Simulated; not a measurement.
**CsPH₂O₄ — ¹⁷O NMR of the central transition**

Cell: a COD entry whose atoms were relaxed with PBE, the cell held.

```cif
data_CsPH2O4
_symmetry_space_group_name_H-M 'P2_1'
_symmetry_Int_Tables_number 4
_cell_length_a 4.8830
_cell_length_b 6.3720
_cell_length_c 7.9060
_cell_angle_alpha 90.000
_cell_angle_beta 107.730
_cell_angle_gamma 90.000
loop_
_atom_site_label
_atom_site_type_symbol
_atom_site_symmetry_multiplicity
_atom_site_Wyckoff_symbol
_atom_site_fract_x
_atom_site_fract_y
_atom_site_fract_z
Cs Cs 2 a 0.9761 0.7552 0.7363
H3 H 2 a 0.8284 0.2480 0.6409
H5 H 2 a 0.5136 0.4897 0.9736
P P 2 a 0.4727 0.2426 0.7601
O9 O 2 a 0.1498 0.2498 0.6754
O11 O 2 a 0.6095 0.2497 0.6015
O13 O 2 a 0.5872 0.0516 0.8777
O15 O 2 a 0.5888 0.4537 0.8664
```

One atom of each set is listed.

Computed with an electronic-structure code: DFT, PBE, plane waves and PAW, scalar-relativistic, 420 eV cutoff, Γ-centred 4×3×3 k-points, Fermi–Dirac smearing 0.02 eV.

¹⁷O has I = 5/2 and Q = -25.58 mb (Pyykkö 2018); at 14.1 T its Larmor frequency is ν₀ = 81.4 MHz. Only the quadrupole interaction is simulated: positions count from each site's isotropic chemical shift, and shift anisotropy, dipolar and J coupling are left out.

(1) Give C_Q, η, the quadrupolar product P_Q = |C_Q|(1 + η²/3)^½, the second-order isotropic shift and the breadth of the pattern (static powder) for each O site.

Results:

(1) 

```csv
site,first shell,C_Q (MHz),η,P_Q (MHz),δ_QIS (ppm),breadth (kHz)
O9,"1 P at 1.51 Å; also 1 H at 1.51 Å, 2 Cs at 3.12–3.34 Å",-5.78,0.12,5.80,-30.4,14.1
O11,"1 H at 1.02 Å, 1 P at 1.59 Å, angle 114°; also 1 Cs at 3.26 Å",-6.88,0.86,7.67,-53.3,32.4
O13,"1 P at 1.53 Å; also 1 H at 1.46 Å, 1 Cs at 3.12 Å",-5.33,0.32,5.42,-26.6,14.0
O15,"1 H at 1.05 Å, 1 P at 1.60 Å, angle 117°; also 1 Cs at 3.08 Å",-6.70,0.80,7.38,-49.3,29.8
```

δ_QIS = −(ν_Q²/30ν₀²)[I(I+1) − 3/4](1 + η²/3) × 10⁶ ppm with ν_Q = 3|C_Q|/[2I(2I−1)]; it falls as 1/B₀² in ppm, and the breadth as 1/B₀ in kHz.

At O9 and O13 V_zz points along its bond to P (within 7°) in each case.

The relaxation (12 steps) took 2 min of wall time (2 min of CPU time) and 0.63 GiB at its peak, on 1 thread of Intel Xeon Platinum 8375C CPU @ 2.90GHz (Ice Lake) (x86_64; 4 cores open to the job, memory cap 3.0 GiB, no GPU), a shared host with a load of 0.2 a core.
